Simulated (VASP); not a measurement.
Input of a VASP 6.6.1 run:

INCAR

```
SYSTEM = LaGePt
PREC     = Accurate       ! precision mode
ENCUT    = 300            ! plane-wave cutoff, eV
EDIFF    = 1E-7           ! SCF threshold, eV
ISMEAR   = 1              ! smearing method
SIGMA    = 0.1            ! smearing width, eV
LREAL    = .False.        ! projectors in reciprocal space
LASPH    = .True.         ! aspherical terms in the spheres
NELM     = 80             ! most SCF steps
ALGO     = Normal         ! electronic algorithm
ISIF     = 4              ! what is computed and relaxed
LWAVE    = .False.        ! write WAVECAR
LCHARG   = .False.        ! write CHGCAR
GGA      = PE             ! functional
IBRION   = 2              ! ionic algorithm
NSW      = 40             ! ionic steps
EDIFFG   = -0.01          ! ionic threshold
KPAR     = 2
```

The input KPOINTS:

```
regular mesh
0
Gamma
  6 6 6
  0 0 0
```

The input POSCAR:

```
LaGePt                                  
1.0
   -2.1000922074      2.1000922074      7.4447524864
    2.1000922074     -2.1000922074      7.4447524864
    2.1000922074      2.1000922074     -7.4447524864
  La              Ge              Pt            
     2     2     2
Direct
     0.4995395484887674    0.9995395484887675    0.5000000000000000
     0.7495395484887675    0.7495395484887675    0.0000000000000000
     0.9196350705687509    0.4196350705687509    0.5000000000000000
     0.1696350705687509    0.1696350705687509    0.0000000000000000
     0.0848243809424748    0.5848243809424748    0.5000000000000000
     0.3348243809424749    0.3348243809424749    0.0000000000000000
```

Potentials or basis: VASP PAW PBE potentials, release 64 (La, Ge, Pt).

Command:

```sh
$ cat potpaw_PBE.64/La/POTCAR potpaw_PBE.64/Ge/POTCAR potpaw_PBE.64/Pt/POTCAR > POTCAR
$ mpirun -np 2 vasp_std > vasp.out
```

Task: What does it give for the band gap on the k mesh?

Result: None (metal or under the smearing width).

Task: What does it give for the energy gained by relaxing?

Result: 0.8 meV/atom.

The path:
| step | energy change (eV) | largest force (eV/Å) | pressure (GPa) |
| --- | --- | --- | --- |
| 1 | 0.0000 | 0.0018 | 7.34 |
| 2 | -0.0029 | 0.0913 | 7.24 |
| 3 | -0.0030 | 0.1111 | 7.21 |
| 4 | -0.0043 | 0.0353 | 7.17 |
| 5 | -0.0044 | 0.0293 | 7.15 |
| 6 | -0.0045 | 0.0206 | 7.15 |
| 7 | -0.0047 | 0.0054 | 7.15 |

Spin-orbit coupling is left out, which matters for the levels of La, Pt.

Cost: the PBE relaxation behind this (6 atoms in its input) needed 3.6 min of wall time on 2 MPI ranks of Intel Xeon 6975P-C (Granite Rapids). The host was shared, so the time is rough.
